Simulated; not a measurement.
The system is FeGe2.

```
Ge Fe
1.0
    -2.95956    2.95956    2.45140
     2.95956   -2.95956    2.45140
     2.95956    2.95956   -2.45140
Ge Fe
4 2
Direct
  0.84511 0.34511 0.19021
  0.65489 0.84511 0.50000
  0.34511 0.15489 0.50000
  0.15489 0.65489 0.80979
  0.25000 0.25000 0.00000
  0.75000 0.75000 0.00000
```

The cell is a database's computed one.

Program: an electronic-structure code. Alike in all runs: task band structure; potentials or basis all-electron LAPW, scalar-relativistic; spin collinear, ferromagnetic start; cell as given; k mesh 7 × 7 × 7; cutoff (eV) 293; smearing fermi-dirac 0.05 eV; basis error allowed 0.002 eV/atom.

Task: Order these runs on this cell by their pressure, lowest first.
A. level PBEsol
B. level r2SCAN
C. level LDA

Result: C (-9.5 GPa), A (-5.4 GPa), B (0.6 GPa).

Not every run made on this cell is shown here.

Timing: 3 timed runs behind this (inputs of 6 atoms) needed 97 s to 2.4 min of wall time each, on 4 threads of Intel Xeon at 2.5 GHz (Skylake/Cascade Lake). The hosts were shared with other jobs. The program was a development build.
